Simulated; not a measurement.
Crystal: GaAs.

```xyz
4
Lattice="3.9936 0.0000 0.0000 -1.9968 3.4586 0.0000 0.0000 0.0000 6.5861" Properties=species:S:1:pos:R:3 pbc="T T T"
As    1.9968    1.1529    5.7564
As    0.0000    2.3057    2.4633
Ga    1.9968    1.1529    3.2929
Ga    0.0000    2.3057    6.5860
```

Measurements of this composition are mostly on another form, of space group No. 216.

Base run:

| Item | Value |
| --- | --- |
| Program | unnamed code |
| Functional | LDA |
| Potentials or basis | all-electron LAPW, scalar-relativistic |
| Cutoff | 291 eV (chosen from the basis error) |
| Basis error allowed | 0.002 eV/atom |
| k mesh | 8 × 8 × 4 |
| Occupations | fermi-dirac, width 0.05 eV |
| Spin | no spin polarisation |

Its results: band gap on the k mesh 0.24 eV, direct; pressure -2.3 GPa.

**Question.** The run is repeated on the same cell with these changes: functional from LDA to r2SCAN. What comes out?

**Answer.** Band gap on the k mesh 0.97 eV, direct; pressure 0.1 GPa.

r2SCAN gives the wider gap, since meta-GGAs in the generalised Kohn-Sham scheme recover part of the derivative discontinuity.

Wall-clock times with 4 atoms in the input: LDA band structure, 57 s; r2SCAN band structure, 62 s. They ran on 2 threads of Arm Neoverse V1. This isn't a like-for-like benchmark. The hosts were shared, so the times are rough. The program was a development build.
